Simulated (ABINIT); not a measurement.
# CrB (Cmcm) in ABINIT: single point with LDA

Aim: the single point of CrB with LDA.

Program: ABINIT 10.8.3 (patched build). These are calculated values, not measurements. Logs are shortened: lines on timing, memory, paths and dates and some standing lists are left out, and cuts for length are marked. The log counts tension as positive stress, the text compression.

## Step 1: The structure

The structure is orthorhombic, space group Cmcm (No. 63). The conventional cell has a = 2.969 Å, b = 7.858 Å, c = 2.932 Å, α = 90.00°, β = 90.00°, γ = 90.00°. Around Cr (site symmetry m2m) lie 7 B at 2.18 to 2.28 Å. Around B (site symmetry m2m) lie 2 B at 1.79 Å.

## Step 2: Single point, LDA, collinear spin, ferromagnetic start

The input, run.abi:

```
# Pseudopotentials
pp_dirpath "./"
pseudos "Cr.upf, B.upf"

# Structure
acell 3*1.0 Angstrom
rprim
     1.4845000000    -3.9290000000     0.0000000000
     1.4845000000     3.9290000000     0.0000000000
     0.0000000000     0.0000000000     2.9320000000
ntypat 2
znucl 24 5
natom 4
typat 1 1 2 2
xred
     0.1445000000     0.8555000000     0.2500000000
     0.8555000000     0.1445000000     0.7500000000
     0.4350000000     0.5650000000     0.2500000000
     0.5650000000     0.4350000000     0.7500000000
chkprim 0
chksymtnons 0
tolsym 1.0e-6

# Plane-wave basis
ecut 1088.455450 eV

# k points
kptopt 1
ngkpt 8 8 7
nshiftk 1
shiftk 0.0 0.0 0.0

# Exchange and correlation
ixc 7

# Bands and occupations
nband 23
occopt 3
tsmear 0.00183747

# Spin
nsppol 2
spinat
     0.0000000000     0.0000000000     3.0000000000
     0.0000000000     0.0000000000     3.0000000000
     0.0000000000     0.0000000000     0.0000000000
     0.0000000000     0.0000000000     0.0000000000

# SCF cycle
nstep 100
tolvrs 1.0e-10

# Output
iomode 3
prtwf 0
prtden 0
prteig 0
prtebands 0
```

Potentials or basis: PseudoDojo NC SR LDA v0.4.1 standard.

On the command line:

```bash
$ mpirun --bind-to none -np 4 abinit run.abi > log 2>&1
```

run.abo:

```text
.Version 10.8.3 of ABINIT
 Symmetries : space group Cm c m (# 63); Bravais oC (1-face-center ortho.)
================================================================================
 Values of the parameters that define the memory need of the present run
     intxc =       0    ionmov =       0      iscf =       7    lmnmax =       6
     lnmax =       6     mgfft =      48  mpssoang =       3    mqgrid =    3001
     natom =       4  nloc_mem =       1    nspden =       2   nspinor =       1
    nsppol =       2      nsym =       8    n1xccc =    2501    ntypat =       2
    occopt =       3   xclevel =       1
       mpw =        2806          nfft =       73728          nkpt =          84
================================================================================
================================================================================

--------------------------------------------------------------------------------
------------- Echo of variables that govern the present computation ------------
--------------------------------------------------------------------------------
 -outvars: echo values of preprocessed input variables --------
            acell      1.8897261259E+00  1.8897261259E+00  1.8897261259E+00 Bohr
              amu      5.19961000E+01  1.08110000E+01
          chkprim           0
      chksymtnons           0
             ecut      4.00000000E+01 Hartree
                       outvar_i_n : Printing only first  50 k-points.
              ixc           7
                       outvar_i_n : Printing only first  50 k-points.
         kptrlatt        8    0    0      0    8    0      0    0    7
          kptrlen      3.87847390E+01
            natom           4
            nband          23
            ngfft          48      48      32
             nkpt          84
           nspden           2
           nsppol           2
            nstep         100
             nsym           8
           ntypat           2
                       prtocc : prtvol=0, do not print more k-points.
                       1.000000  1.000000  1.000000  1.000000  1.000000  1.000000
                       1.000000  1.000000  1.000000  1.000000  1.000000  1.000000
                       1.000000  1.000000  1.000000  1.000000  1.000000  0.000000
                       0.000000  0.000000  0.000000  0.000000  0.000000
                       1.000000  1.000000  1.000000  1.000000  1.000000  1.000000
                       1.000000  1.000000  1.000000  1.000000  1.000000  1.000000
                       1.000000  1.000000  1.000000  1.000000  1.000000  0.000000
                       0.000000  0.000000  0.000000  0.000000  0.000000
                       1.000000  1.000000  1.000000  1.000000  1.000000  1.000000
                       1.000000  1.000000  1.000000  1.000000  1.000000  1.000000
                       1.000000  1.000000  1.000000  1.000000  1.000000  0.000000
                       0.000000  0.000000  0.000000  0.000000  0.000000
                       1.000000  1.000000  1.000000  1.000000  1.000000  1.000000
                       1.000000  1.000000  1.000000  1.000000  1.000000  1.000000
                       1.000000  1.000000  1.000000  1.000000  1.000000  0.000000
                       0.000000  0.000000  0.000000  0.000000  0.000000
                       1.000000  1.000000  1.000000  1.000000  1.000000  1.000000
[... 168 lines left out ...]
                       1.000000  1.000000  1.000000  1.000000  1.000000  1.000000
                       1.000000  1.000000  1.000000  1.000000  1.000000  0.000000
                       0.000000  0.000000  0.000000  0.000000  0.000000
                       1.000000  1.000000  1.000000  1.000000  1.000000  1.000000
                       1.000000  1.000000  1.000000  1.000000  1.000000  1.000000
                       1.000000  1.000000  1.000000  1.000000  1.000000  0.000000
                       0.000000  0.000000  0.000000  0.000000  0.000000
                       1.000000  1.000000  1.000000  1.000000  1.000000  1.000000
                       1.000000  1.000000  1.000000  1.000000  1.000000  1.000000
                       1.000000  1.000000  1.000000  1.000000  1.000000  0.000000
                       0.000000  0.000000  0.000000  0.000000  0.000000
                       1.000000  1.000000  1.000000  1.000000  1.000000  1.000000
                       1.000000  1.000000  1.000000  1.000000  1.000000  1.000000
                       1.000000  1.000000  1.000000  1.000000  1.000000  0.000000
                       0.000000  0.000000  0.000000  0.000000  0.000000
                       prtocc : prtvol=0, do not print more k-points.
           occopt           3
           prtden           0
        prtebands           0
           prteig           0
            prtwf           0
            rprim      1.4845000000E+00 -3.9290000000E+00  0.0000000000E+00
                       1.4845000000E+00  3.9290000000E+00  0.0000000000E+00
                       0.0000000000E+00  0.0000000000E+00  2.9320000000E+00
          spgroup          63
           spinat      0.0000000000E+00  0.0000000000E+00  3.0000000000E+00
                       0.0000000000E+00  0.0000000000E+00  3.0000000000E+00
[... 137 lines left out ...]
    4  B   2.00000     1.401371     1.401371      2.802742    -0.000000
 ------------------------------------------------------------------------------------------------------------
  Sum:                14.708859    14.708857     29.417716     0.000001
 Total magnetization (from the atomic spheres):                0.000001
 Total magnetization (exact up - dn):                          0.000001

================================================================================

 ----iterations are completed or convergence reached----

 Mean square residual over all n,k,spin=   85.752E-08; max=  92.870E-05
 reduced coordinates (array xred) for    4 atoms
       0.144500000000      0.855500000000      0.250000000000
       0.855500000000      0.144500000000      0.750000000000
       0.435000000000      0.565000000000      0.250000000000
       0.565000000000      0.435000000000      0.750000000000
 rms dE/dt=  7.8544E-03; max dE/dt=  1.1349E-02; dE/dt below (all hartree)
    1       0.007502105831     -0.007502105831      0.000000000000
    2      -0.007502105831      0.007502105831      0.000000000000
    3      -0.011348697610      0.011348697610      0.000000000000
    4       0.011348697610     -0.011348697610      0.000000000000

 cartesian coordinates (angstrom) at end:
    1      1.48450000000000     2.79351900000000     0.73300000000000
    2      1.48450000000000    -2.79351900000000     2.19900000000000
    3      1.48450000000000     0.51077000000000     0.73300000000000
    4      1.48450000000000    -0.51077000000000     2.19900000000000

 cartesian forces (hartree/bohr) at end:
    1      0.00000000000000     0.00101042082896     0.00000000000000
    2     -0.00000000000000    -0.00101042082896    -0.00000000000000
    3     -0.00000000000000    -0.00152849889153     0.00000000000000
    4      0.00000000000000     0.00152849889153     0.00000000000000
 frms,max,avg= 7.4802619E-04 1.5284989E-03   0.000E+00  0.000E+00  0.000E+00 h/b

 cartesian forces (eV/Angstrom) at end:
    1      0.00000000000000     0.05195792808142     0.00000000000000
    2     -0.00000000000000    -0.05195792808142    -0.00000000000000
    3     -0.00000000000000    -0.07859857319113     0.00000000000000
    4      0.00000000000000     0.07859857319113     0.00000000000000
 frms,max,avg= 3.8465053E-02 7.8598573E-02   0.000E+00  0.000E+00  0.000E+00 e/A
 length scales=  1.889726125908  1.889726125908  1.889726125908 bohr
              =  1.000000000000  1.000000000000  1.000000000000 angstroms
 Fermi (or HOMO) energy (hartree) =   0.46797   Average Vxc (hartree)=  -0.51195
 Magnetization (Bohr magneton)=  1.44532650E-06
 Total spin up =  1.70000007E+01   Total spin down =  1.69999993E+01
 Eigenvalues (hartree) for nkpt=  84  k points, SPIN UP:
 kpt#   1, nband= 23, wtk=  0.00223, kpt=  0.0000  0.0000  0.0000 (reduced coord)
  -2.15624   -2.15215   -1.12254   -1.11637   -1.11626   -1.11219   -1.10845   -1.10753
  -0.01201    0.21079    0.32551    0.33655    0.34481    0.35213    0.40236    0.43877
   0.45842    0.46156    0.48116    0.48929    0.51030    0.61166    0.64296
      occupation numbers for kpt#   1
   1.00000    1.00000    1.00000    1.00000    1.00000    1.00000    1.00000    1.00000
   1.00000    1.00000    1.00000    1.00000    1.00000    1.00000    1.00000    1.00000
   0.99451    0.97049    0.00076    0.00001    0.00000    0.00000    0.00000
 prteigrs : prtvol=0 or 1, do not print more k-points.

 Eigenvalues (hartree) for nkpt=  84  k points, SPIN DOWN:
 kpt#   1, nband= 23, wtk=  0.00223, kpt=  0.0000  0.0000  0.0000 (reduced coord)
  -2.15624   -2.15215   -1.12254   -1.11637   -1.11626   -1.11219   -1.10845   -1.10753
  -0.01201    0.21079    0.32551    0.33655    0.34481    0.35213    0.40236    0.43877
   0.45842    0.46156    0.48116    0.48929    0.51030    0.61166    0.64298
      occupation numbers for kpt#   1
   1.00000    1.00000    1.00000    1.00000    1.00000    1.00000    1.00000    1.00000
   1.00000    1.00000    1.00000    1.00000    1.00000    1.00000    1.00000    1.00000
   0.99451    0.97049    0.00076    0.00001    0.00000    0.00000    0.00000
 prteigrs : prtvol=0 or 1, do not print more k-points.

--- !EnergyTerms
iteration_state     : {dtset: 1, }
comment             : Components of total free energy in Hartree
kinetic             :  8.08515575603108E+01
hartree             :  4.07530639633600E+01
xc                  : -2.86245960169218E+01
Ewald energy        : -1.33815340141637E+02
psp_core            :  6.04891913408271E+00
local_psp           : -1.35913226817468E+02
non_local_psp       : -1.31718302657937E+01
internal            : -1.83871452584067E+02
'-kT*entropy'       : -8.08536909531573E-04
total_energy        : -1.83872261120977E+02
total_energy_eV     : -5.00341911728477E+03
band_energy         : -1.64534701574656E+01
...

 Cartesian components of stress tensor (hartree/bohr^3)
  sigma(1 1)=  8.33219469E-04  sigma(3 2)=  0.00000000E+00
  sigma(2 2)=  7.29158860E-04  sigma(3 1)=  0.00000000E+00
  sigma(3 3)=  7.53612166E-04  sigma(2 1)=  0.00000000E+00

-Cartesian components of stress tensor (GPa)         [Pressure= -2.2713E+01 GPa]
- sigma(1 1)=  2.45141631E+01  sigma(3 2)=  0.00000000E+00
- sigma(2 2)=  2.14525943E+01  sigma(3 1)=  0.00000000E+00
- sigma(3 3)=  2.21720354E+01  sigma(2 1)=  0.00000000E+00

== END DATASET(S) ==============================================================
================================================================================

 -outvars: echo values of variables after computation  --------
            acell      1.8897261259E+00  1.8897261259E+00  1.8897261259E+00 Bohr
           etotal     -1.8387226112E+02
            fcart      8.3595549474E-20  1.0104208290E-03  7.1188133242E-32
                      -6.2988056143E-21 -1.0104208290E-03 -2.1356439973E-31
                      -1.9343317963E-19 -1.5284988915E-03  7.1188133242E-32
                       1.1613643577E-19  1.5284988915E-03  7.1188133242E-32
            rprim      1.4845000000E+00 -3.9290000000E+00  0.0000000000E+00
                       1.4845000000E+00  3.9290000000E+00  0.0000000000E+00
                       0.0000000000E+00  0.0000000000E+00  2.9320000000E+00
           strten      8.3321946855E-04  7.2915885987E-04  7.5361216641E-04
                       0.0000000000E+00  0.0000000000E+00  0.0000000000E+00
           xangst      1.4845000000E+00  2.7935190000E+00  7.3300000000E-01
                       1.4845000000E+00 -2.7935190000E+00  2.1990000000E+00
                       1.4845000000E+00  5.1077000000E-01  7.3300000000E-01
                       1.4845000000E+00 -5.1077000000E-01  2.1990000000E+00
             xred      1.4450000000E-01  8.5550000000E-01  2.5000000000E-01
                       8.5550000000E-01  1.4450000000E-01  7.5000000000E-01
                       4.3500000000E-01  5.6500000000E-01  2.5000000000E-01
                       5.6500000000E-01  4.3500000000E-01  7.5000000000E-01
 Calculation completed.
```

Wall time 2.4 min (4 MPI ranks of Arm Neoverse V2, shared host); peak memory 0.48 GiB.

What came out:

- Free energy: -5003.4191 eV
- Largest force: 0.079 eV/Å
- Band gap on the k mesh: none (metal or under the smearing width)
- Net moment: 0.00 μB per cell
- Valence electrons inside the program's atomic spheres: Cr 11.91; B 2.80

Forces on the atoms (eV/Å):
```
Cr   0.000  0.052  0.000
Cr   0.000 -0.052  0.000
B    0.000 -0.079  0.000
B    0.000  0.079  0.000
```

Caveat: the cutoff is too short for stress, so the log's stress isn't used; the starting moments collapsed, and a magnetic state may lie lower.
